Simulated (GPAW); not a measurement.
# Ni (Fm-3m) in GPAW: a series of runs

One crystal, Ni, is run at these levels: PBE+U, M06-L+D4; tasks: band structure, equation of state.

Program: GPAW 26.7.0. These are calculated values, not measurements. Logs are shortened: lines on timing, memory, paths and dates and some standing lists are left out, and cuts for length are marked. The log counts tension as positive stress, the text compression.

## Step 1: Starting point

The structure is cubic, space group Fm-3m (No. 225). The conventional cell has a = 3.475 Å, b = 3.475 Å, c = 3.475 Å, α = 90.00°, β = 90.00°, γ = 90.00°. Around Ni (site symmetry m-3m) lie 12 Ni at 2.46 Å.

## Step 2: Band structure, PBE+U, collinear spin, ferromagnetic start

run.py reads:

```python
from ase.dft.bandgap import bandgap
from ase.io import write
from ase.spacegroup import crystal
from ase.units import GPa
from gpaw import GPAW, PW

# Ni 4a
atoms = crystal(['Ni'],
                basis=[[0.0, 0.0, 0.0]],
                spacegroup=225, setting=1,  # Fm-3m
                cellpar=[3.47514587, 3.47514587, 3.47514587, 90.0, 90.0, 90.0],
                primitive_cell=True)
atoms.set_initial_magnetic_moments([1.0])

calc = GPAW(mode=PW(600),
            xc='PBE',
            kpts={'size': (11, 11, 11), 'gamma': True},
            occupations={'name': 'fermi-dirac', 'width': 0.05},
            setups={'Ni': ':d,5.3'},
            nbands=17,
            convergence={'density': 1e-05, 'energy': 1e-05},
            maxiter=150,
            txt='gpaw.txt')
atoms.calc = calc
energy = atoms.get_potential_energy()
forces = atoms.get_forces()
stress = atoms.get_stress()
calc.write('gs.gpw')
write('result.traj', atoms)
print(f'Energy: {energy:.6f} eV')
print('Forces (eV/A):')
print(forces.round(4))
print('Stress (GPa):', (stress / GPa).round(3))
print('Moments:', calc.get_magnetic_moments().round(3))
print('Fermi level:', round(calc.get_fermi_level(), 4), 'eV')
print(f'Gap: {bandgap(calc)[0]:.4f} eV, direct: {bandgap(calc, direct=True)[0]:.4f} eV')

path = atoms.cell.bandpath('GXWKGLUWLK,UX', npoints=100, eps=1e-4)
bs_calc = calc.fixed_density(kpts=path, symmetry='off', nbands=25,
                             convergence={'bands': 'CBM+6.0', 'eigenstates': 1e-6}, txt='bands.txt')
bs = bs_calc.band_structure()
bs.write('bs.json')
print(f'Gap on the path: {bandgap(bs_calc)[0]:.4f} eV')
```

Potentials or basis: GPAW PAW data sets (gpaw-data 1.2.1), pw.

On the command line:

```console
$ OMP_NUM_THREADS=1 python run.py
```

gpaw.txt:

```text
__  _  _
 | _ |_)|_||  |
 |__||  | ||/\| - 26.7.0

Input parameters:
  mode=PW(ecut=600.0),
  convergence={'density': 1e-05, 'energy': 1e-05},
  kpts=MonkhorstPack(size=(11, 11, 11), gamma=True),
  maxiter=150,
  nbands=17,
  occupations=Occupations(name='fermi-dirac', width=0.05),
  setups={'Ni': ':d,5.3'},
  xc=XC(name='PBE')

Diagonalizing LCAO Hamiltonian
Converting LCAO to pw mode

       Ni

Atoms  # Å, Bohr magnetons
|   | symbol |        x |        y |        z |    initial magnetic moments |
|---|--------|----------|----------|----------|-----------------------------|
| 0 |     Ni | 0.000000 | 0.000000 | 0.000000 | ( 0.0000,  0.0000,  1.0000) |

Unit cell  # Å
| periodic |        x |        y |        z |  lengths |    angles |
|----------|----------|----------|----------|----------|-----------|
|      yes | 0.000000 | 1.737573 | 1.737573 | 2.457299 | 60.000000 |
|      yes | 1.737573 | 0.000000 | 1.737573 | 2.457299 | 60.000000 |
|      yes | 1.737573 | 1.737573 | 0.000000 | 2.457299 | 60.000000 |

Number of symmetries: 48
Symmetry operations  # r_c * U_cc + t_c -> r_c
|    | kind |            matrix            |
|----|------|------------------------------|
|  0 |  σ   |  1, 0, 0,  1, 0,-1,  1,-1, 0 |
|  1 |  C2  |  1, 0, 0,  1,-1, 0,  1, 0,-1 |
|  2 |  E   |  1, 0, 0,  0, 1, 0,  0, 0, 1 |
|  3 |  σ   |  1, 0, 0,  0, 0, 1,  0, 1, 0 |
|  4 |  C4  |  1, 0,-1,  1, 0, 0,  1,-1, 0 |
|  5 |  S6  |  1, 0,-1,  1,-1, 0,  1, 0, 0 |
|  6 |  σ   |  1, 0,-1,  0, 1,-1,  0, 0,-1 |
|  7 |  C3  |  1, 0,-1,  0, 0,-1,  0, 1,-1 |
|  8 |  S6  |  1,-1, 0,  1, 0, 0,  1, 0,-1 |
|  9 |  C4  |  1,-1, 0,  1, 0,-1,  1, 0, 0 |
| 10 |  C3  |  1,-1, 0,  0,-1, 1,  0,-1, 0 |
| 11 |  σ   |  1,-1, 0,  0,-1, 0,  0,-1, 1 |
| 12 |  σ   |  0, 1, 0,  1, 0, 0,  0, 0, 1 |
| 13 |  C4  |  0, 1, 0,  0, 1,-1, -1, 1, 0 |
| 14 |  C3  |  0, 1, 0,  0, 0, 1,  1, 0, 0 |
| 15 |  S6  |  0, 1, 0, -1, 1, 0,  0, 1,-1 |
| 16 |  C2  |  0, 1,-1,  1, 0,-1,  0, 0,-1 |
| 17 |  σ   |  0, 1,-1,  0, 1, 0, -1, 1, 0 |
| 18 |  S4  |  0, 1,-1,  0, 0,-1,  1, 0,-1 |
| 19 |  C4  |  0, 1,-1, -1, 1, 0,  0, 1, 0 |
| 20 |  C3  |  0, 0, 1,  1, 0, 0,  0, 1, 0 |
| 21 |  σ   |  0, 0, 1,  0, 1, 0,  1, 0, 0 |
| 22 |  S6  |  0, 0, 1,  0,-1, 1, -1, 0, 1 |
| 23 |  C4  |  0, 0, 1, -1, 0, 1,  0,-1, 1 |
| 24 |  S4  |  0, 0,-1,  1, 0,-1,  0, 1,-1 |
| 25 |  C3  |  0, 0,-1,  0, 1,-1,  1, 0,-1 |
| 26 |  C2  |  0, 0,-1,  0,-1, 0, -1, 0, 0 |
| 27 |  S6  |  0, 0,-1, -1, 0, 0,  0,-1, 0 |
| 28 |  S4  |  0,-1, 1,  1,-1, 0,  0,-1, 0 |
| 29 |  C4  |  0,-1, 1,  0, 0, 1, -1, 0, 1 |
| 30 |  C2  |  0,-1, 1,  0,-1, 0,  1,-1, 0 |
| 31 |  σ   |  0,-1, 1, -1, 0, 1,  0, 0, 1 |
| 32 |  C3  |  0,-1, 0,  1,-1, 0,  0,-1, 1 |
| 33 |  S6  |  0,-1, 0,  0, 0,-1, -1, 0, 0 |
| 34 |  S4  |  0,-1, 0,  0,-1, 1,  1,-1, 0 |
| 35 |  C2  |  0,-1, 0, -1, 0, 0,  0, 0,-1 |
| 36 |  C2  | -1, 1, 0,  0, 1, 0,  0, 1,-1 |
| 37 |  S6  | -1, 1, 0,  0, 1,-1,  0, 1, 0 |
| 38 |  S4  | -1, 1, 0, -1, 0, 1, -1, 0, 0 |
| 39 |  C3  | -1, 1, 0, -1, 0, 0, -1, 0, 1 |
| 40 |  S6  | -1, 0, 1,  0, 0, 1,  0,-1, 1 |
| 41 |  C2  | -1, 0, 1,  0,-1, 1,  0, 0, 1 |
| 42 |  C3  | -1, 0, 1, -1, 1, 0, -1, 0, 0 |
| 43 |  S4  | -1, 0, 1, -1, 0, 0, -1, 1, 0 |
| 44 |  C2  | -1, 0, 0,  0, 0,-1,  0,-1, 0 |
| 45 |  i   | -1, 0, 0,  0,-1, 0,  0, 0,-1 |
| 46 |  σ   | -1, 0, 0, -1, 1, 0, -1, 0, 1 |
| 47 |  C2  | -1, 0, 0, -1, 0, 1, -1, 1, 0 |

BZ-sampling:
  Number of BZ points: 1331
  Number of IBZ points: 56

  Monkhorst-Pack size: [11, 11, 11]
  Monkhorst-Pack shift: [0, 0, 0]

K-points  # in reciprocal-cell coordinates
|     |                                coordinates |     weight |
|-----|--------------------------------------------|------------|
|   0 | (  0.00000000,   0.00000000,   0.00000000) | 0.00075131 |
|   1 | (  0.09090909,   0.09090909,   0.00000000) | 0.00450789 |
|   2 | (  0.09090909,   0.09090909,   0.09090909) | 0.00601052 |
|   3 | (  0.18181818,   0.09090909,   0.09090909) | 0.00901578 |
|   4 | (  0.18181818,   0.18181818,   0.00000000) | 0.00450789 |
|   5 | (  0.18181818,   0.18181818,   0.09090909) | 0.01803156 |
|   6 | (  0.18181818,   0.18181818,   0.18181818) | 0.00601052 |
|   7 | (  0.27272727,   0.18181818,   0.09090909) | 0.01803156 |
|   8 | (  0.27272727,   0.18181818,   0.18181818) | 0.01803156 |
|   9 | (  0.27272727,   0.27272727,   0.00000000) | 0.00450789 |
| ... |                                            |            |
|  55 | (  0.45454545,   0.45454545,   0.45454545) | 0.00601052 |

Plane wave coefficients: 360
Cutoff: 600.0 eV

Spin-components: 2 (collinear spins)
Bands:           17
Projectors:      6
Spin-degeneracy: 1
Datatype:        complex128

Parallelization:
  kpt:    1
  domain: 1
  band:   1

Density:
  Valence electrons: 16.0
  Components: 2
  Grid points: [14 14 14]
  Charge: 0.0  # |e|

Potential:
  Grid points: [14 14 14]

species:
  Ni:
    name:    Nickel
    Z:       28.0
    valence: 16
    core:    12
    charge:  0.0  # [|e|]
    Hubbard: {U: 5.3,  # eV
              l: 2,
              scale: True}
    compensation charges:
      type: gauss
      rc: 0.36  # [Å]
      lmax: 2
    cutoffs:
      filter: 2.14  # [Å]
      core: 1.98  # [Å]
    projectors
    | kind |    occ | energy [eV] | rcut [Å] |
    |------|--------|-------------|----------|
    |   4s |  2.000 |      -5.642 |    1.164 |
    |   3p |  6.000 |     -71.394 |    1.207 |
    |   4p |  0.000 |      -1.226 |    1.207 |
    |   3d |  8.000 |      -8.875 |    1.138 |
    |    s |        |      21.570 |    1.164 |
    |    d |        |      18.337 |    1.138 |

    Using partial waves for Ni as LCAO basis

Reference energy: -41367.998447  # eV

eigensolver:
  PPCG
  Converge bands: occupied
  niter=2

density mixing:
  MSR1-Mixer
  Pratt-step length: 0.05
  Maximum mixing coefficient: 0.75
  Old densities: 10
  SVD Regularization: 0.005
  Good broyden scale: 1.0
  Trust region scale: 1.0
  Backstep threshold: 4.0
  History deletion threshold: 6.0
  Fourier metric: weight=20.0, sigma=0.015

occupation numbers:
  Fermi-Dirac:
    width: 0.0500  # eV

poisson solver:
  ecut: 4800.0  # eV

xc functional:
  name: PBE with 2 nearest neighbor stencil

convergence criteria:
- Maximum integral of absolute [dens]ity change: 1e-05 electrons / valence electron
- Maximum [total energy] change in last 3 cyles: 1e-05 eV / valence electron
- Maximum integral of absolute [eigenst]ate change: 4e-08 eV^2 / valence electron
maximum number of iterations: 150

SCF iterations
|iter     | |      energy | eigst |  dens |  magmom |
|---------|-|-------------|-------|-------|---------|
|iter:   1| |   -4.060900 | -0.08 |       |  +1.0009|
|iter:   2| |   -4.031762 | -2.87 | -1.27 |  +0.9889|
|iter:   3| |   -4.117108 | -2.82 | -1.35 |  +0.9249|
|iter:   4| |   -4.218264 | -3.30 | -1.79 |  +0.8903|
|iter:   5| |   -4.312268 | -3.07 | -1.93 |  +0.8417|
|iter:   6| |   -4.327009 | -4.32 | -2.28 |  +0.8426|
|iter:   7| |   -4.327423 | -4.03 | -2.18 |  +0.8626|
|iter:   8| |   -4.323399 | -4.73 | -2.34 |  +0.8942|
|iter:   9| |   -4.329850 | -4.33 | -2.46 |  +0.9042|
|iter:  10| |   -4.329921 | -6.46 | -2.96 |  +0.8964|
|iter:  11| |   -4.329925c| -8.08c| -3.78 |  +0.8951|
|iter:  12| |   -4.329925c| -7.78c| -4.69 |  +0.8948|
|iter:  13| |   -4.329925c| -8.14c| -5.01c|  +0.8948|

Converged in 13 steps
Energy contributions relative to reference atoms: (reference = -41367.998447)

Energy contributions:
  Kinetic:          19.361013
  Coulomb:         -15.016901
  Zero:              0.030003
  External:          0.000000
  Xc:               -8.699412
  Entropy:          -0.009256
  Spinorbit:         0.000000
  ----------------------------
  Free energy:      -4.334553
  Extrapolated:     -4.329925

dipole moment: (-7.023721, -7.023721, -7.023721)  # |e|*Ang

Total magnetic moment: (0.000000, 0.000000, 0.894805)

Local magnetic moments
|        x |        y |        z |
|----------|----------|----------|
| 0.000000 | 0.000000 | 0.978123 |  # Ni   0

Fermi level: 8.946
Eigenvalues  # (at kpt = [0.000, 0.000, 0.000])
| band index |      eig [eV] | occ [0-1] |      eig [eV] | occ [0-1] |
|------------|---------------|-----------|---------------|-----------|
|          0 |       -54.378 |     1.000 |       -53.124 |     1.000 |
|          1 |       -54.378 |     1.000 |       -53.124 |     1.000 |
|          2 |       -54.378 |     1.000 |       -53.124 |     1.000 |
|          3 |        -0.308 |     1.000 |        -0.472 |     1.000 |
|          4 |         4.370 |     1.000 |         6.710 |     1.000 |
|          5 |         4.370 |     1.000 |         6.710 |     1.000 |
[... 9 lines left out ...]
|         15 |        38.333 |     0.000 |        39.597 |     0.000 |
|         16 |        42.942 |     0.000 |        42.739 |     0.000 |

No gap
No difference between direct/indirect transitions

Forces  # eV/Ang
|       x |        y |       z |
|---------|----------|---------|
| 0.00000 | -0.00000 | 0.00000 |  # Ni   0

Stress tensor  # eV/Ang^3
|         x |         y |         z |
|-----------|-----------|-----------|
| -0.066788 | -0.000000 |  0.000000 |
| -0.000000 | -0.066788 |  0.000000 |
|  0.000000 |  0.000000 | -0.066788 |

# Writing to gs.gpw (mode='')
```

Wall time 32 s (1 thread of Arm Neoverse V1, shared host); peak memory 0.18 GiB.

What came out:

- Free energy: -4.3346 eV
- Pressure: 10.7 GPa
- Band gap along the path: none (metal or under the smearing width)
- Net moment: 0.89 μB per cell
- Site moments: Ni +0.98 μB

Levels at the corners of the path, in eV from the Fermi level:
Spin up:
```csv
point,band 4,band 5,band 6,band 7,band 8,band 9,band 10
Γ,-9.25,-4.58,-4.58,-4.58,-3.13,-3.13,24.22
X,-6.44,-6.34,-2.49,-2.49,-2.35,2.51,9.04
W,-5.56,-5.03,-5.03,-3.14,-2.49,7.65,7.65
K,-5.93,-5.56,-3.96,-2.93,-2.76,5.59,7.14
Γ,-9.25,-4.58,-4.58,-4.58,-3.13,-3.13,24.22
L,-6.58,-4.44,-4.44,-2.53,-2.53,-0.37,5.34
U,-5.93,-5.56,-3.96,-2.93,-2.76,5.59,7.14
W,-5.56,-5.03,-5.03,-3.14,-2.49,7.65,7.65
L,-6.58,-4.44,-4.44,-2.53,-2.53,-0.37,5.34
K,-5.93,-5.56,-3.96,-2.93,-2.76,5.59,7.14
U,-5.93,-5.56,-3.96,-2.93,-2.76,5.59,7.14
X,-6.44,-6.34,-2.49,-2.49,-2.35,2.51,9.04
```
Spin down:
| point | band 4 | band 5 | band 6 | band 7 | band 8 | band 9 | band 10 |
| --- | --- | --- | --- | --- | --- | --- | --- |
| Γ | -9.42 | -2.24 | -2.24 | -1.51 | -1.51 | -1.51 | 23.65 |
| X | -5.90 | -3.67 | -1.42 | 0.90 | 0.90 | 2.30 | 9.37 |
| W | -4.96 | -2.46 | -2.46 | -2.29 | 0.90 | 8.29 | 8.29 |
| K | -5.10 | -3.25 | -2.05 | -1.40 | 0.58 | 6.28 | 7.63 |
| Γ | -9.42 | -2.24 | -2.24 | -1.51 | -1.51 | -1.51 | 23.65 |
| L | -4.58 | -3.05 | -3.05 | -0.56 | 0.17 | 0.17 | 6.76 |
| U | -5.10 | -3.25 | -2.05 | -1.40 | 0.58 | 6.28 | 7.63 |
| W | -4.96 | -2.46 | -2.46 | -2.29 | 0.90 | 8.29 | 8.29 |
| L | -4.58 | -3.05 | -3.05 | -0.56 | 0.17 | 0.17 | 6.76 |
| K | -5.10 | -3.25 | -2.05 | -1.40 | 0.58 | 6.28 | 7.63 |
| U | -5.10 | -3.25 | -2.05 | -1.40 | 0.58 | 6.28 | 7.63 |
| X | -5.90 | -3.67 | -1.42 | 0.90 | 0.90 | 2.30 | 9.37 |

Caveat: the stock nickel data set gives pressures a few GPa off other programs; the U is typed as a test and isn't derived for this compound.

## Step 3: Equation of state, M06-L+D4, collinear spin, ferromagnetic start

run.py reads:

```python
from ase.calculators.mixing import SumCalculator
from ase.eos import EquationOfState
from ase.io import Trajectory, read
from ase.units import GPa
from dftd4.ase import DFTD4
from gpaw import GPAW, PW

atoms = read('Ni.cif')
atoms.set_initial_magnetic_moments([1.0])

traj = Trajectory('eos.traj', 'w')
volumes, energies = [], []
for x in [0.94, 0.96, 0.98, 1.0, 1.02, 1.04, 1.06]:
    a = atoms.copy()
    a.set_cell(atoms.cell * x**(1 / 3), scale_atoms=True)
    calc = GPAW(mode=PW(600),
                xc='M06-L',
                kpts={'size': (11, 11, 11), 'gamma': True},
                occupations={'name': 'fermi-dirac', 'width': 0.05},
                nbands=17,
                convergence={'density': 1e-05, 'energy': 1e-05},
                maxiter=150,
                txt=f'eos-{x:.2f}.txt')
    a.calc = SumCalculator([calc, DFTD4(method='m06l')])
    energies.append(a.get_potential_energy())
    volumes.append(a.get_volume())
    p = -a.get_stress()[:3].mean() / GPa
    calc.write(f'eos-{x:.2f}.gpw')
    traj.write(a)
    print(f'{x:.2f} {volumes[-1]:10.4f} A^3 {energies[-1]:14.6f} eV {p:9.3f} GPa', flush=True)

v0, e0, B = EquationOfState(volumes, energies, eos='birchmurnaghan').fit()
print(f'V0 = {v0:.4f} A^3, E0 = {e0:.6f} eV, B0 = {B / GPa:.2f} GPa')
```

Ni.cif reads:

```cif
data_Ni
_cell_length_a 2.45729921
_cell_length_b 2.45729921
_cell_length_c 2.45729921
_cell_angle_alpha 60.00000000
_cell_angle_beta 60.00000000
_cell_angle_gamma 60.00000000
_space_group_name_H-M_alt 'P1'
_space_group_name_Hall 'P 1'
_space_group_IT_number 1
loop_
_space_group_symop_operation_xyz
'x,y,z'
loop_
_atom_site_label
_atom_site_type_symbol
_atom_site_symmetry_multiplicity
_atom_site_Wyckoff_symbol
_atom_site_fract_x
_atom_site_fract_y
_atom_site_fract_z
_atom_site_occupancy
Ni1 Ni 1 a 0.0000000000 0.0000000000 0.0000000000 1
```

Potentials or basis: GPAW PAW data sets (gpaw-data 1.2.1), pw.

On the command line:

```console
$ OMP_NUM_THREADS=1 python run.py
```

It took 11 min on 1 thread of Arm Neoverse V1, shared host; peak memory 0.54 GiB.

The run converged. Its results:

* Equilibrium volume: 10.10 Å³/atom (rough: see the caveat)
* Bulk modulus: 314 GPa (rough)

Energy against volume, from the lowest point:
```csv
volume (Å³/atom),energy (meV/atom)
9.862,5.75
10.072,0.00
10.282,3.32
10.492,13.91
10.702,30.87
10.912,53.80
11.122,81.27
```

Caveat: the PAW data sets were made with another functional, which shifts forces and pressure a little.
